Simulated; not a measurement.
**Calculated gradients around a point defect for KCl with Ca replacing K**

Defect: Ca replacing K, cell charge +1, 54 atoms; a supercell of KCl (rock salt type, Fm-3m) built from a structure deposited in the COD, with the ions relaxed around the defect (PBE).

Space group Fm-3m (No. 225); a = 18.8788 Å.

```csv
site,Wyckoff,site symmetry,x,y,z
Ca,4a,m-3m,0.0000,0.0000,0.0000
K2,48h,m.m2,0.1679,0.1679,0.0000
K5,32f,.3m,0.3330,0.1670,0.1670
K15,24e,4m.m,0.5000,0.5000,0.3333
Cl28,32f,.3m,0.1660,0.1660,0.1660
Cl30,24e,4m.m,0.5000,0.5000,0.1487
Cl32,48i,m.m2,0.5000,0.3337,0.3337
Cl41,4b,m-3m,0.5000,0.5000,0.5000
```

One atom of each set is listed; the run and its k-mesh use a cell of 54 atoms with edges of 13.35, 13.35, 13.35 Å.

Level of theory: DFT, PBE, plane waves and PAW, scalar-relativistic, 420 eV cutoff, Γ-centred 2×2×2 k-points, Fermi–Dirac smearing 0.01 eV, cell charge +1.

V_zz is the principal component of the electric field gradient with the largest magnitude, η = (V_xx − V_yy)/V_zz and C_Q = eQV_zz/h.

Moments used: Q(43Ca) = -40.80 mb; Q(35Cl) = -81.12 mb; Q(39K) = 60.30 mb.

Question: What gradients do the nuclei at and around the defect feel?

Answer: The run is not spin-polarised.

```
site  atoms alike  distance (Å)  V_zz (10²¹ V/m²)     η  C_Q (MHz)
  Ca            1          0.00              0.00     –          0
Cl30            6          2.81              2.79  0.00      -5.48
  K2           12          4.48              0.60  0.25      0.881
Cl28            8          5.43            -0.070  0.00      0.137
 K15            6          6.29              1.06  0.00       1.54
Cl32           12          7.04              0.48  0.12     -0.941
  K5            8          7.71            <0.005     –         ≈0
Cl41            1          9.44              0.00     –          0
```

In the pure host every site is cubic and has no gradient, so all of these come from the defect and its images.

The impurity has 6 Cl at 2.81 Å.

The defect repeats with the cell of 54 atoms, so it feels its images. Cl32, K5 and Cl41 lie about as near to a second image as to the first, so V_zz and η there (zeros too) aren't those beside a lone defect. The relaxation keeps the site symmetry m-3m of the start, so the impurity can't leave its site; a start off the site could end lower. A uniform background compensates the cell's charge.

Run time: the run behind this (54 atoms in its input) took 62 s of wall time on 4 threads of AMD EPYC 9R14 (Zen 4), with a peak memory of 6.4 GiB. The command was `dft run input.yaml --threads 4 --pin off --max-ram 8192MiB --backend cpu --events-out ev --progress --plain --runs-dir out`. The machine was shared, so the time is rough. The program was a development build.
